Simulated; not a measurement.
# ZrGa3: distorted cells

Theory: DFT PBEsol, scalar-relativistic, plane waves, PAW.

Cutoff 420 eV; k points 14×14×14 on the computed 4-atom cell (Γ-centred); Gaussian smearing, width 0.10 eV; no spin polarisation.

Reference cell:

```yaml
crystal:
  lattice:
    - [-1.98550, 1.98550, 4.36450]
    - [1.98550, -1.98550, 4.36450]
    - [1.98550, 1.98550, -4.36450]
  atoms:
    - { symbol: Zr, position: [0.00000, 0.00000, 0.00000] }
    - { symbol: Ga, position: [0.50000, 0.50000, 0.00000] }
    - { symbol: Ga, position: [0.75000, 0.25000, 0.50000] }
    - { symbol: Ga, position: [0.25000, 0.75000, 0.50000] }
```

Each variant moves atoms of this cell by the vectors given, if any (Å), and then applies a symmetric strain (tensor components, Cartesian axes). The reference cell isn't relaxed at this level. Energies are per atom at zero smearing, counted from the lowest variant. Pressure is positive in compression.

1. strain (xx yy zz yz xz xy, %) 0.18 0.18 1.68 0.00 0.00 0.00
2. strain (xx yy zz yz xz xy, %) 1.31 1.31 4.30 0.00 0.00 0.00
3. strain (xx yy zz yz xz xy, %) 0.05 0.05 3.05 0.00 0.00 0.00
4. strain (xx yy zz yz xz xy, %) -3.84 -3.84 2.16 0.00 0.00 0.00

(1) Order the variants by energy, lowest first.

(2) Order them by pressure, highest first.

Results:

(1) 4 (0.0 meV/atom), 3 (14.9 meV/atom), 1 (15.9 meV/atom), 2 (43.3 meV/atom).

(2) 4 (4.30 GPa), 1 (-4.28 GPa), 3 (-5.26 GPa), 2 (-8.15 GPa).

Run times: 4 timed runs behind this (PBEsol single point; inputs of 4 atoms) took 20 to 26 s of wall time each, on one thread (processor not recorded). The program was a development build.
